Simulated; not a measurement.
## LaS: levels with and without spin–orbit coupling

```
La S
1.0
     0.00000    2.92100    2.92100
     2.92100    0.00000    2.92100
     2.92100    2.92100    0.00000
La S
1 1
Direct
  0.00000 0.00000 0.00000
  0.50000 0.50000 0.50000
```

Atom numbers follow the list: La1, S2.

The cell is COD entry 9008660, as deposited and not checked against the literature; nothing was relaxed. It is an old determination, and later ones may differ.

Levels of theory: DFT, PBE, all-electron LAPW, scalar-relativistic; DFT, PBE, all-electron LAPW, Dirac equation with spin-orbit coupling.

Numerical set-up: a Γ-centred 9×9×9 k mesh, Fermi–Dirac smearing of 0.03 eV, basis error target 0.5 meV/atom, no spin polarisation.

Levels between -8 and 1 eV, each run counted from its own valence-band top where it has a gap, else its Fermi level. Scalar levels are listed once for both spins; with the coupling every spinor state is counted. Levels near the edges of the range can cross them.

Task: At Γ (0.000, 0.000, 0.000) the scalar-relativistic levels are -3.27 (×3), 0.21 (×3). What are they with spin–orbit coupling?

Result: -3.37 (×2), -3.22 (×4), 0.18 (×4), 0.27 (×2).

Task: At X (0.500, 0.000, 0.500) the scalar-relativistic levels are -3.66, -3.31 (×2), -1.86. What are they with spin–orbit coupling?

Result: -3.73 (×2), -3.35 (×2), -3.20 (×2), -1.87 (×2).

Of two timed runs behind this (inputs of 2 atoms), the shorter took 15 s of wall time and the longer 89 s, on one thread of Arm Neoverse V1 (where recorded). Launch command: `dft run input.yaml --threads 1 --pin off --max-ram 2048MiB --backend cpu --events-out ev --progress --plain --runs-dir out`. Some hosts were shared, and the program was a development build.
